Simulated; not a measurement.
# TiPd3: the effect of target pressure

Crystal: TiPd3.

```
Pd Ti
1.0
     3.82000    0.00000    0.00000
     0.00000    3.82000    0.00000
     0.00000    0.00000    3.82000
Pd Ti
3 1
Direct
  0.50000 0.50000 0.00000
  0.50000 0.00000 0.50000
  0.00000 0.50000 0.50000
  0.00000 0.00000 0.00000
```

Alike in all runs:

| Property | Result |
| --- | --- |
| Program | unnamed code |
| Task | relaxation of cell and atoms |
| Functional | PBEsol |
| Potentials or basis | built-in PAW |
| Cutoff | 420 eV (not typed: the program's choice for these potentials) |
| k mesh | 7 × 7 × 7 |
| Occupations | fermi-dirac, width 0.05 eV |
| Spin | no spin polarisation |

Each run relaxes the cell or the atoms first.

**Question.** One run gave: relaxed volume 12.95 Å³/atom. Which target pressure did it use?
A. 5 GPa
B. 2 GPa
C. 0 GPa
D. 20 GPa
E. 30 GPa

**Answer.** E.

```csv
target pressure,relaxed volume (Å³/atom)
0 GPa,14.46
2 GPa,14.33
5 GPa,14.14
10 GPa,13.85
20 GPa,13.36
30 GPa,12.95
```

Caveats: the plane-wave basis is chosen anew once the cell has moved, so the energies of steps on either side of that aren't comparable; the PAW data sets come from PBE, with cores solved anew for the run's functional, which leaves a small shift of forces and pressure.

Cost: 6 timed runs behind this (PBEsol cell relaxation; inputs of 4 atoms) took 5.5 to 8.7 s of wall time each (median 7.2 s), on 2 threads of Arm Neoverse V1. Launch command: `dft run input.yaml --threads 2 --pin off --max-ram 5632MiB --backend cpu --events-out ev --progress --plain --runs-dir out`. The hosts were shared, and the program was a development build.
